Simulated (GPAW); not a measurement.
# TiZn3 (Pm-3m) in GPAW: further runs

Runs on TiZn3. Level: PBE+U. Tasks: single point.

Program: GPAW 26.7.0. These are calculated values, not measurements. Logs are shortened: lines on timing, memory, paths and dates and some standing lists are left out, and cuts for length are marked. The log counts tension as positive stress, the text compression.

**1. The structure**

Symmetry: Pm-3m, No. 221, cubic system. Conventional cell: a = 3.881 Å, b = 3.881 Å, c = 3.881 Å, α = 90.00°, β = 90.00°, γ = 90.00°. Zn (site symmetry 4/mmm) is surrounded by 8 Zn at 2.74 Å and 4 Ti at 2.74 Å. Ti (site symmetry m-3m) has 12 Zn at 2.74 Å as nearest neighbours.

The cell comes from a database or a generator and needn't be the stable form of this composition.

**2. Single point, PBE+U**

Contents of run.py:

```python
from ase import Atoms
from ase.dft.bandgap import bandgap
from ase.io import write
from ase.units import GPa
from gpaw import GPAW, PW

atoms = Atoms(['Zn', 'Zn', 'Zn', 'Ti'],
              cell=[[3.88083322, 0.0, 0.0],
                    [0.0, 3.88083322, 0.0],
                    [0.0, 0.0, 3.88083322]],
              scaled_positions=[[0.5, 0.0, 0.5],
                                [0.5, 0.5, 0.0],
                                [0.0, 0.5, 0.5],
                                [0.0, 0.0, 0.0]],
              pbc=True)

calc = GPAW(mode=PW(600),
            xc='PBE',
            kpts={'size': (5, 5, 5), 'gamma': True},
            occupations={'name': 'fermi-dirac', 'width': 0.05},
            setups={'Ti': ':d,3.0'},
            nbands=40,
            convergence={'density': 1e-05, 'energy': 1e-05},
            maxiter=150,
            txt='gpaw.txt')
atoms.calc = calc
energy = atoms.get_potential_energy()
forces = atoms.get_forces()
stress = atoms.get_stress()
calc.write('gs.gpw')
write('result.traj', atoms)
print(f'Energy: {energy:.6f} eV')
print('Forces (eV/A):')
print(forces.round(4))
print('Stress (GPa):', (stress / GPa).round(3))
print('Fermi level:', round(calc.get_fermi_level(), 4), 'eV')
print(f'Gap: {bandgap(calc)[0]:.4f} eV, direct: {bandgap(calc, direct=True)[0]:.4f} eV')
```

Potentials or basis: GPAW PAW data sets (gpaw-data 1.2.1), pw.

Launch:

```console
$ OMP_NUM_THREADS=1 python run.py
```

gpaw.txt:

```text
__  _  _
 | _ |_)|_||  |
 |__||  | ||/\| - 26.7.0

Input parameters:
  mode=PW(ecut=600.0),
  convergence={'density': 1e-05, 'energy': 1e-05},
  kpts=MonkhorstPack(size=(5, 5, 5), gamma=True),
  maxiter=150,
  nbands=40,
  occupations=Occupations(name='fermi-dirac', width=0.05),
  setups={'Ti': ':d,3.0'},
  xc=XC(name='PBE')

Diagonalizing LCAO Hamiltonian
Converting LCAO to pw mode
   .---------.
  /|         |
 * |         |
 |Zn         |
 | |  Zn     |
 | .---------.
 |/    Zn   /
 Ti--------*

Atoms  # Å, Bohr magnetons
|   | symbol |        x |        y |        z |    initial magnetic moments |
|---|--------|----------|----------|----------|-----------------------------|
| 0 |     Zn | 1.940417 | 0.000000 | 1.940417 | ( 0.0000,  0.0000,  0.0000) |
| 1 |     Zn | 1.940417 | 1.940417 | 0.000000 | ( 0.0000,  0.0000,  0.0000) |
| 2 |     Zn | 0.000000 | 1.940417 | 1.940417 | ( 0.0000,  0.0000,  0.0000) |
| 3 |     Ti | 0.000000 | 0.000000 | 0.000000 | ( 0.0000,  0.0000,  0.0000) |

Unit cell  # Å
| periodic |        x |        y |        z |  lengths |    angles |
|----------|----------|----------|----------|----------|-----------|
|      yes | 3.880833 | 0.000000 | 0.000000 | 3.880833 | 90.000000 |
|      yes | 0.000000 | 3.880833 | 0.000000 | 3.880833 | 90.000000 |
|      yes | 0.000000 | 0.000000 | 3.880833 | 3.880833 | 90.000000 |

Number of symmetries: 48
Symmetry operations  # r_c * U_cc + t_c -> r_c
|    | kind |            matrix            |
|----|------|------------------------------|
|  0 |  E   |  1, 0, 0,  0, 1, 0,  0, 0, 1 |
|  1 |  σ   |  1, 0, 0,  0, 1, 0,  0, 0,-1 |
|  2 |  σ   |  1, 0, 0,  0, 0, 1,  0, 1, 0 |
|  3 |  C4  |  1, 0, 0,  0, 0, 1,  0,-1, 0 |
|  4 |  C4  |  1, 0, 0,  0, 0,-1,  0, 1, 0 |
|  5 |  σ   |  1, 0, 0,  0, 0,-1,  0,-1, 0 |
|  6 |  σ   |  1, 0, 0,  0,-1, 0,  0, 0, 1 |
|  7 |  C2  |  1, 0, 0,  0,-1, 0,  0, 0,-1 |
|  8 |  σ   |  0, 1, 0,  1, 0, 0,  0, 0, 1 |
|  9 |  C2  |  0, 1, 0,  1, 0, 0,  0, 0,-1 |
| 10 |  C3  |  0, 1, 0,  0, 0, 1,  1, 0, 0 |
| 11 |  S6  |  0, 1, 0,  0, 0, 1, -1, 0, 0 |
| 12 |  S6  |  0, 1, 0,  0, 0,-1,  1, 0, 0 |
| 13 |  C3  |  0, 1, 0,  0, 0,-1, -1, 0, 0 |
| 14 |  C4  |  0, 1, 0, -1, 0, 0,  0, 0, 1 |
| 15 |  S4  |  0, 1, 0, -1, 0, 0,  0, 0,-1 |
| 16 |  C3  |  0, 0, 1,  1, 0, 0,  0, 1, 0 |
| 17 |  S6  |  0, 0, 1,  1, 0, 0,  0,-1, 0 |
| 18 |  σ   |  0, 0, 1,  0, 1, 0,  1, 0, 0 |
| 19 |  C4  |  0, 0, 1,  0, 1, 0, -1, 0, 0 |
| 20 |  C2  |  0, 0, 1,  0,-1, 0,  1, 0, 0 |
| 21 |  S4  |  0, 0, 1,  0,-1, 0, -1, 0, 0 |
| 22 |  S6  |  0, 0, 1, -1, 0, 0,  0, 1, 0 |
| 23 |  C3  |  0, 0, 1, -1, 0, 0,  0,-1, 0 |
| 24 |  S6  |  0, 0,-1,  1, 0, 0,  0, 1, 0 |
| 25 |  C3  |  0, 0,-1,  1, 0, 0,  0,-1, 0 |
| 26 |  C4  |  0, 0,-1,  0, 1, 0,  1, 0, 0 |
| 27 |  σ   |  0, 0,-1,  0, 1, 0, -1, 0, 0 |
| 28 |  S4  |  0, 0,-1,  0,-1, 0,  1, 0, 0 |
| 29 |  C2  |  0, 0,-1,  0,-1, 0, -1, 0, 0 |
| 30 |  C3  |  0, 0,-1, -1, 0, 0,  0, 1, 0 |
| 31 |  S6  |  0, 0,-1, -1, 0, 0,  0,-1, 0 |
| 32 |  C4  |  0,-1, 0,  1, 0, 0,  0, 0, 1 |
| 33 |  S4  |  0,-1, 0,  1, 0, 0,  0, 0,-1 |
| 34 |  S6  |  0,-1, 0,  0, 0, 1,  1, 0, 0 |
| 35 |  C3  |  0,-1, 0,  0, 0, 1, -1, 0, 0 |
| 36 |  C3  |  0,-1, 0,  0, 0,-1,  1, 0, 0 |
| 37 |  S6  |  0,-1, 0,  0, 0,-1, -1, 0, 0 |
| 38 |  σ   |  0,-1, 0, -1, 0, 0,  0, 0, 1 |
| 39 |  C2  |  0,-1, 0, -1, 0, 0,  0, 0,-1 |
| 40 |  σ   | -1, 0, 0,  0, 1, 0,  0, 0, 1 |
| 41 |  C2  | -1, 0, 0,  0, 1, 0,  0, 0,-1 |
| 42 |  C2  | -1, 0, 0,  0, 0, 1,  0, 1, 0 |
| 43 |  S4  | -1, 0, 0,  0, 0, 1,  0,-1, 0 |
| 44 |  S4  | -1, 0, 0,  0, 0,-1,  0, 1, 0 |
| 45 |  C2  | -1, 0, 0,  0, 0,-1,  0,-1, 0 |
| 46 |  C2  | -1, 0, 0,  0,-1, 0,  0, 0, 1 |
| 47 |  i   | -1, 0, 0,  0,-1, 0,  0, 0,-1 |

BZ-sampling:
  Number of BZ points: 125
  Number of IBZ points: 10

  Monkhorst-Pack size: [5, 5, 5]
  Monkhorst-Pack shift: [0, 0, 0]

K-points  # in reciprocal-cell coordinates
|   |                                coordinates |     weight |
|---|--------------------------------------------|------------|
| 0 | (  0.00000000,   0.00000000,   0.00000000) | 0.00800000 |
| 1 | (  0.20000000,   0.00000000,   0.00000000) | 0.04800000 |
| 2 | (  0.20000000,   0.20000000,   0.00000000) | 0.09600000 |
| 3 | (  0.20000000,   0.20000000,   0.20000000) | 0.06400000 |
| 4 | (  0.40000000,   0.00000000,   0.00000000) | 0.04800000 |
| 5 | (  0.40000000,   0.20000000,   0.00000000) | 0.19200000 |
| 6 | (  0.40000000,   0.20000000,   0.20000000) | 0.19200000 |
| 7 | (  0.40000000,   0.40000000,   0.00000000) | 0.09600000 |
| 8 | (  0.40000000,   0.40000000,   0.20000000) | 0.19200000 |
| 9 | (  0.40000000,   0.40000000,   0.40000000) | 0.06400000 |

Plane wave coefficients: 1961
Cutoff: 600.0 eV

Spin-components: 1 (collinear spins)
Bands:           40
Projectors:      24
Spin-degeneracy: 2
Datatype:        complex128

Parallelization:
  kpt:    1
  domain: 1
  band:   1

Density:
  Valence electrons: 48.0
  Components: 1
  Grid points: [24 24 24]
  Charge: 0.0  # |e|

Potential:
  Grid points: [24 24 24]

species:
  Zn:
    name:    Zinc
    Z:       30.0
    valence: 12
    core:    18
    charge:  0.0  # [|e|]
    compensation charges:
      type: gauss
      rc: 0.37  # [Å]
      lmax: 2
    cutoffs:
      filter: 2.14  # [Å]
      core: 2.28  # [Å]
    projectors
    | kind |    occ | energy [eV] | rcut [Å] |
    |------|--------|-------------|----------|
    |   4s |  2.000 |      -5.977 |    1.286 |
    |   4p |  0.000 |      -1.117 |    1.270 |
    |   3d | 10.000 |     -10.142 |    1.180 |
    |    s |        |      21.234 |    1.286 |
    |    p |        |      26.095 |    1.270 |
    |    d |        |      17.070 |    1.180 |

    Using partial waves for Zn as LCAO basis

  Ti:
    name:    Titanium
    Z:       22.0
    valence: 12
    core:    10
    charge:  0.0  # [|e|]
    Hubbard: {U: 3.0,  # eV
              l: 2,
              scale: True}
    compensation charges:
      type: gauss
      rc: 0.38  # [Å]
      lmax: 2
    cutoffs:
      filter: 2.23  # [Å]
      core: 1.02  # [Å]
    projectors
    | kind |    occ | energy [eV] | rcut [Å] |
    |------|--------|-------------|----------|
    |   3s |  2.000 |     -62.623 |    1.270 |
    |   4s |  2.000 |      -4.466 |    1.270 |
    |   3p |  6.000 |     -38.862 |    1.058 |
    |   4p |  0.000 |      -1.466 |    1.058 |
    |   3d |  2.000 |      -4.258 |    1.058 |
    |    d |        |      22.953 |    1.058 |

    Using partial waves for Ti as LCAO basis

Reference energy: -169807.994240  # eV

eigensolver:
  PPCG
  Converge bands: occupied
  niter=2

density mixing:
  MSR1-Mixer
  Pratt-step length: 0.05
  Maximum mixing coefficient: 0.75
  Old densities: 10
  SVD Regularization: 0.005
  Good broyden scale: 1.0
  Trust region scale: 1.0
  Backstep threshold: 4.0
  History deletion threshold: 6.0
  Fourier metric: weight=20.0, sigma=0.015

occupation numbers:
  Fermi-Dirac:
    width: 0.0500  # eV

poisson solver:
  ecut: 4800.0  # eV

xc functional:
  name: PBE with 2 nearest neighbor stencil

convergence criteria:
[... 6 lines left out ...]
|iter     | |      energy | eigst |  dens |
|---------|-|-------------|-------|-------|
|iter:   1| |   -9.235278 | +0.37 |       |
|iter:   2| |   -9.081514 | -1.53 | -1.32 |
|iter:   3| |   -9.005795 | -1.01 | -1.35 |
|iter:   4| |   -8.777016 | -1.13 | -1.48 |
|iter:   5| |   -8.494637 | -2.38 | -1.66 |
|iter:   6| |   -8.506311 | -3.13 | -2.14 |
|iter:   7| |   -8.503864 | -3.94 | -2.61 |
|iter:   8| |   -8.504307 | -4.65 | -3.15 |
|iter:   9| |   -8.504409 | -6.06 | -3.72 |
|iter:  10| |   -8.504483c| -6.33 | -4.09 |
|iter:  11| |   -8.504491c| -8.21c| -4.67 |
|iter:  12| |   -8.504495c| -8.03c| -4.91 |
|iter:  13| |   -8.504495c| -9.55c| -6.34c|

Converged in 13 steps
Energy contributions relative to reference atoms: (reference = -169807.994240)

Energy contributions:
  Kinetic:          -2.414012
  Coulomb:           7.062169
  Zero:             -0.037403
  External:          0.000000
  Xc:              -13.098730
  Entropy:          -0.033041
  Spinorbit:         0.000000
  ----------------------------
  Free energy:      -8.521016
  Extrapolated:     -8.504495

dipole moment: (-19.895674, -19.895674, -19.895674)  # |e|*Ang

Fermi level: 7.560
Eigenvalues  # (at kpt = [0.000, 0.000, 0.000])
| band index |      eig [eV] | occ [0-2] |
|------------|---------------|-----------|
|          0 |       -50.147 |     2.000 |
|        ... |               |           |
|         14 |         1.006 |     2.000 |
|         15 |         1.006 |     2.000 |
|         16 |         1.198 |     2.000 |
|         17 |         1.286 |     2.000 |
|         18 |         1.286 |     2.000 |
|         19 |         1.286 |     2.000 |
[... 8 lines left out ...]
|         28 |        13.164 |     0.000 |
|         29 |        13.376 |     0.000 |
|        ... |               |           |
|         39 |        22.450 |     0.000 |

No gap
No difference between direct/indirect transitions

Forces  # eV/Ang
|        x |        y |       z |
|----------|----------|---------|
|  0.00000 |  0.00000 | 0.00000 |  # Zn   0
| -0.00000 | -0.00000 | 0.00000 |  # Zn   1
| -0.00000 |  0.00000 | 0.00000 |  # Zn   2
|  0.00000 |  0.00000 | 0.00000 |  # Ti   3

Stress tensor  # eV/Ang^3
|         x |         y |         z |
|-----------|-----------|-----------|
| -0.025838 | -0.000000 |  0.000000 |
| -0.000000 | -0.025838 |  0.000000 |
|  0.000000 |  0.000000 | -0.025838 |

# Writing to gs.gpw (mode='')
```

It took 27 s on 1 thread of Arm Neoverse V1, shared host; peak memory 0.17 GiB.

What came out:

```
Free energy            : -8.5210 eV
Pressure               : 4.1 GPa
Band gap on the k mesh : none (metal or under the smearing width)
```

Levels at points of the mesh, in eV from the Fermi level:
```csv
k point,band 21,band 22,band 23,band 24,band 25,band 26,band 27,band 28
"(0.00, 0.00, 0.00)",-0.63,-0.63,0.14,0.14,0.14,1.63,1.63,1.63
```

Caveat: U without spin polarisation on a metal has little footing; the U is typed as a test and isn't derived for this compound.

**3. Single point, PBE+U**

Contents of run.py:

```python
from ase.dft.bandgap import bandgap
from ase.io import read, write
from ase.units import GPa
from gpaw import GPAW, PW

atoms = read('POSCAR')

calc = GPAW(mode=PW(600),
            xc='PBE',
            kpts={'size': (5, 5, 5), 'gamma': True},
            occupations={'name': 'fermi-dirac', 'width': 0.05},
            setups={'Ti': ':d,4.0'},
            nbands=40,
            convergence={'density': 1e-05, 'energy': 1e-05},
            maxiter=150,
            txt='gpaw.txt')
atoms.calc = calc
energy = atoms.get_potential_energy()
forces = atoms.get_forces()
stress = atoms.get_stress()
calc.write('gs.gpw')
write('result.traj', atoms)
print(f'Energy: {energy:.6f} eV')
print('Forces (eV/A):')
print(forces.round(4))
print('Stress (GPa):', (stress / GPa).round(3))
print('Fermi level:', round(calc.get_fermi_level(), 4), 'eV')
print(f'Gap: {bandgap(calc)[0]:.4f} eV, direct: {bandgap(calc, direct=True)[0]:.4f} eV')
```

Contents of POSCAR:

```
TiZn3
1.0
    3.8808332200      0.0000000000      0.0000000000
    0.0000000000      3.8808332200      0.0000000000
    0.0000000000      0.0000000000      3.8808332200
Zn Ti
3 1
Direct
    0.5000000000      0.0000000000      0.5000000000
    0.5000000000      0.5000000000      0.0000000000
    0.0000000000      0.5000000000      0.5000000000
    0.0000000000      0.0000000000      0.0000000000
```

Potentials or basis: GPAW PAW data sets (gpaw-data 1.2.1), pw.

Launch:

```console
$ OMP_NUM_THREADS=1 python run.py
```

Wall time 25 s (1 thread of Arm Neoverse V1, shared host); peak memory 0.17 GiB.

It converged, with:

```
Free energy            : -7.7336 eV
Pressure               : 4.5 GPa
Band gap on the k mesh : none (metal or under the smearing width)
```

Levels at points of the mesh, in eV from the Fermi level:
```tsv
k point	band 20	band 21	band 22	band 23	band 24	band 25	band 26	band 27	band 28	band 29
(0.00, 0.00, 0.00)	-6.28	-0.59	-0.59	0.10	0.10	0.10	1.65	1.65	1.65	5.55
```

Caveat: U without spin polarisation on a metal has little footing; the U is typed as a test and isn't derived for this compound.

**4. Single point, PBE+U**

Changes to run.py since step 3:

```diff
@@ -2,4 +2,5 @@
 from ase.io import read, write
-from ase.units import GPa
+from ase.units import Bohr, GPa
 from gpaw import GPAW, PW
+from gpaw.elf import elf_from_dft_calculation
 
@@ -11,3 +12,3 @@
             occupations={'name': 'fermi-dirac', 'width': 0.05},
-            setups={'Ti': ':d,4.0'},
+            setups={'Ti': ':d,5.0'},
             nbands=40,
@@ -28 +29,6 @@
 print(f'Gap: {bandgap(calc)[0]:.4f} eV, direct: {bandgap(calc, direct=True)[0]:.4f} eV')
+
+# fields on the real-space grid
+write('density.cube', atoms, data=calc.get_pseudo_density() * Bohr**3)
+write('potential.cube', atoms, data=calc.get_electrostatic_potential())
+write('elf.cube', atoms, data=elf_from_dft_calculation(calc).data)
```

POSCAR is that of step 3.

Launch:

```console
$ OMP_NUM_THREADS=1 python run.py
```

Wall time 26 s (1 thread of Arm Neoverse V1, shared host); peak memory 0.17 GiB.

It converged, with:

```
Free energy            : -6.9644 eV
Pressure               : 4.9 GPa
Band gap on the k mesh : none (metal or under the smearing width)
```

Levels at points of the mesh, in eV from the Fermi level:
```tsv
k point	band 21	band 22	band 23	band 24	band 25	band 26	band 27	band 28
(0.00, 0.00, 0.00)	-0.54	-0.54	0.07	0.07	0.07	1.66	1.66	1.66
```

Caveat: U without spin polarisation on a metal has little footing; the U is typed as a test and isn't derived for this compound.

**5. Single point, PBE+U**

Changes to run.py since step 4:

```diff
@@ -1,3 +1,4 @@
+from ase import Atoms
 from ase.dft.bandgap import bandgap
-from ase.io import read, write
+from ase.io import write
 from ase.units import Bohr, GPa
@@ -6,3 +7,11 @@
 
-atoms = read('POSCAR')
+atoms = Atoms(['Zn', 'Zn', 'Zn', 'Ti'],
+              cell=[[3.88083322, 0.0, 0.0],
+                    [0.0, 3.88083322, 0.0],
+                    [0.0, 0.0, 3.88083322]],
+              scaled_positions=[[0.5, 0.0, 0.5],
+                                [0.5, 0.5, 0.0],
+                                [0.0, 0.5, 0.5],
+                                [0.0, 0.0, 0.0]],
+              pbc=True)
 
@@ -12,3 +21,3 @@
             occupations={'name': 'fermi-dirac', 'width': 0.05},
-            setups={'Ti': ':d,5.0'},
+            setups={'Ti': ':d,6.0'},
             nbands=40,
```

Launch:

```console
$ OMP_NUM_THREADS=1 python run.py
```

Wall time 27 s (1 thread of Arm Neoverse V1, shared host); peak memory 0.17 GiB.

The run converged. Its results:

```
Free energy            : -6.2140 eV
Pressure               : 5.3 GPa
Band gap on the k mesh : none (metal or under the smearing width)
```

Levels at points of the mesh, in eV from the Fermi level:
```csv
k point,band 20,band 21,band 22,band 23,band 24,band 25,band 26,band 27,band 28,band 29
"(0.00, 0.00, 0.00)",-6.29,-0.49,-0.49,0.03,0.03,0.03,1.68,1.68,1.68,5.46
```

Caveat: U without spin polarisation on a metal has little footing; the U is typed as a test and isn't derived for this compound.

**6. Single point, PBE+U**

Contents of run.py:

```python
from ase.dft.bandgap import bandgap
from ase.io import read, write
from ase.units import GPa
from gpaw import GPAW, PW

atoms = read('POSCAR')

calc = GPAW(mode=PW(600),
            xc='PBE',
            kpts={'size': (5, 5, 5), 'gamma': True},
            occupations={'name': 'fermi-dirac', 'width': 0.05},
            setups={'Ti': ':d,8.0'},
            nbands=40,
            convergence={'density': 1e-05, 'energy': 1e-05},
            maxiter=150,
            txt='gpaw.txt')
atoms.calc = calc
energy = atoms.get_potential_energy()
forces = atoms.get_forces()
stress = atoms.get_stress()
calc.write('gs.gpw')
write('result.traj', atoms)
print(f'Energy: {energy:.6f} eV')
print('Forces (eV/A):')
print(forces.round(4))
print('Stress (GPa):', (stress / GPa).round(3))
print('Fermi level:', round(calc.get_fermi_level(), 4), 'eV')
print(f'Gap: {bandgap(calc)[0]:.4f} eV, direct: {bandgap(calc, direct=True)[0]:.4f} eV')
```

POSCAR is that of step 4.

Potentials or basis: GPAW PAW data sets (gpaw-data 1.2.1), pw.

Launch:

```console
$ OMP_NUM_THREADS=1 python run.py
```

It took 27 s on 1 thread of Arm Neoverse V1, shared host; peak memory 0.17 GiB.

Results (log left out):

```
Free energy            : -4.7738 eV
Pressure               : 6.2 GPa
Band gap on the k mesh : none (metal or under the smearing width)
```

Levels at points of the mesh, in eV from the Fermi level:
```tsv
k point	band 22	band 23	band 24	band 25	band 26	band 27
(0.00, 0.00, 0.00)	-0.36	-0.05	-0.05	-0.05	1.69	1.69
```

Caveat: U without spin polarisation on a metal has little footing; the U is typed as a test and isn't derived for this compound.

**7. Summary**

```csv
U,gap on the mesh (eV),pressure (GPa)
Ti d U = 3 eV,none,4.1
Ti d U = 4 eV,none,4.5
Ti d U = 5 eV,none,4.9
Ti d U = 6 eV,none,5.3
Ti d U = 8 eV,none,6.2
```

Alike in all rows: task single point; level PBE+U; potentials or basis GPAW PAW data sets (gpaw-data 1.2.1), pw; no spin polarisation; cell as given; k mesh 5 × 5 × 5; cutoff (eV) 600; smearing fermi-dirac 0.05 eV.

Every run on the cell as given and a fine mesh finds a metal.

Caveats: U without spin polarisation on a metal has little footing; the U is typed as a test and isn't derived for this compound.

Total energies depend on the potentials used, so only differences within one code and one set of settings carry meaning.
